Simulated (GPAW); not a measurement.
The system is AlNi.

```
Ni Al
1.0
     2.88100    0.00000    0.00000
     0.00000    2.88100    0.00000
     0.00000    0.00000    2.88100
Ni Al
1 1
Direct
  0.50000 0.50000 0.50000
  0.00000 0.00000 0.00000
```

* Program: GPAW 26.7.0
* Task: relaxation of cell and atoms
* Functional: PBEsol
* Dispersion: D3
* Potentials or basis: PAW data sets generated in the run's folder for this functional
* Cutoff: 600 eV
* Basis: pw
* k mesh: 9 × 9 × 9
* Occupations: fermi-dirac, width 0.05 eV
* Spin: collinear spin, ferromagnetic start
* Starting moments: [1.0, 0.0] μB

At the start: pressure -6.6 GPa; volume 11.96 Å³/atom.

Q: Where does the relaxation end?

A: Over 3 steps the energy falls by 9.9 meV/atom and the volume is 11.47 Å³/atom (-4.0 %); space group Pm-3m (No. 221, to 0.05 Å); moment 0.00 μB per cell.

The path:
```csv
step,energy change (eV),largest force (eV/Å),pressure (GPa),volume (Å³)
1,0.0000,0.0000,-6.61,23.91
2,-0.0091,0.0000,-4.96,23.66
3,-0.0199,0.0000,0.27,22.95
```

Final structure:
```xyz
2
Lattice="2.8417 0.0000 0.0000 0.0000 2.8417 0.0000 0.0000 0.0000 2.8417" Properties=species:S:1:pos:R:3 pbc="T T T"
Ni    1.4209    1.4209    1.4209
Al    0.0000    0.0000    0.0000
```

Caveat: each step starts from the last one's moments, so a moment once lost doesn't come back; the stock nickel data set gives pressures a few GPa off other programs; the real-space grid changes only in steps as the cell moves; pairwise dispersion overbinds metals, which lowers pressure and volume.

The PBEsol+D3 cell relaxation behind this (2 atoms in its input) needed 84 s on one thread of Arm Neoverse V1. The host was shared, so the time is rough.
